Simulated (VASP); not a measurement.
# CsBr: phonons at the zone centre

CsBr, Pm-3m (no. 221), 2 atoms in the cell. PBEsol, zone-centre phonons; PAW potentials Cs_sv, Br (PBE set).

Geometry: relaxed with this functional.

## Input

INCAR:
```
PREC = Accurate
ENCUT = 400
EDIFF = 1E-8
ISMEAR = 0
SIGMA = 0.02
LREAL = F
LASPH = T
ALGO = Normal
NELM = 120
LWAVE = F
LCHARG = F
GGA = PS
IBRION = 6
NFREE = 2
POTIM = 0.015
NSW = 1
ISIF = 2
KPAR = 2
ADDGRID = F
```

KPOINTS:
```
Automatic mesh
0
Gamma
  8 8 8
  0 0 0
```

POSCAR:
```
CsBr
1.0
    4.2457001164      0.0000000000      0.0000000000
    0.0000000000      4.2457001164      0.0000000000
    0.0000000000      0.0000000000      4.2457001164
Cs Br
1 1
Direct
    0.0000000000      0.0000000000      0.0000000000
    0.5000000000      0.5000000000      0.5000000000
```

Commands:
```
cat potpaw_PBE.64/Cs_sv/POTCAR potpaw_PBE.64/Br/POTCAR > POTCAR
mpirun -np 2 vasp_std > vasp.out
```

## Result

- Highest optical mode (cm⁻¹): 69
- Lowest optical mode (cm⁻¹, negative if imaginary): 69

Optical modes at the zone centre:

| cm⁻¹ |
|---|
| 69.3 |
| 69.3 |
| 69.3 |

Limits: the long-range field of polar modes isn't in these frequencies, so the longitudinal modes come out as transverse ones; the cell was relaxed beforehand at a higher cutoff and on a dense mesh; whether these settings would do for relaxing it wasn't tried.

VASP 6.6.1 took 95 s on 2 cores (AMD EPYC 7R43 (Zen 3)), a shared host.
